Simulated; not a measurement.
Theory: DFT PBE, scalar-relativistic, plane waves, PAW. Settings: cutoff 420 eV, Γ-centred meshes spaced at most about 0.3 Å⁻¹, and about 0.25 Å⁻¹ or finer for metals (2π included), Gaussian smearing. No spin polarisation.

These are static total energies at zero pressure.

Task: Which of these relaxed structures of Sc2Al is the lowest in energy?
A.

```
CELL_PARAMETERS angstrom
-1.65158 2.59484 4.01438
1.65158 -2.59484 4.01438
1.65158 2.59484 -4.01438
ATOMIC_POSITIONS crystal
Sc 0.69976 0.19976 0.50000
Sc 0.30024 0.80024 0.50000
Al 0.00000 0.00000 0.00000
```

B.

```
CELL_PARAMETERS angstrom
4.89866 0.00000 0.00000
-2.44933 4.24236 0.00000
0.00000 0.00000 6.15976
ATOMIC_POSITIONS crystal
Sc 0.00000 0.00000 0.00000
Sc 0.00000 0.00000 0.50000
Sc 0.33333 0.66667 0.75000
Sc 0.66667 0.33333 0.25000
Al 0.33333 0.66667 0.25000
Al 0.66667 0.33333 0.75000
```

C.

```
CELL_PARAMETERS angstrom
4.78873 0.00000 0.00000
-2.39436 4.14716 0.00000
0.00000 0.00000 3.22973
ATOMIC_POSITIONS crystal
Sc 0.66667 0.33333 0.70919
Sc 0.33333 0.66667 0.29081
Al 0.00000 0.00000 0.00000
```

Result: B. The next of these, C, lies 130 meV/atom higher. Forms: B Ni2In type, P6_3/mmc; C P-3m1; A Immm. Counting all near atoms (those within 1.25 times the shortest distance at each site; a plus sign parts nearer from farther groups; a slash parts the counts of unlike sites): B has Sc 11/14, Al 11; C has Sc 14, Al 6+2+6; A has Sc 11, Al 10. Origin: A and C, invented; B, reached from a Materials Project cell.

Cells relaxed within their symmetry can be saddle points. Some types were kept out of the candidates beforehand, so the set may lack a known form.
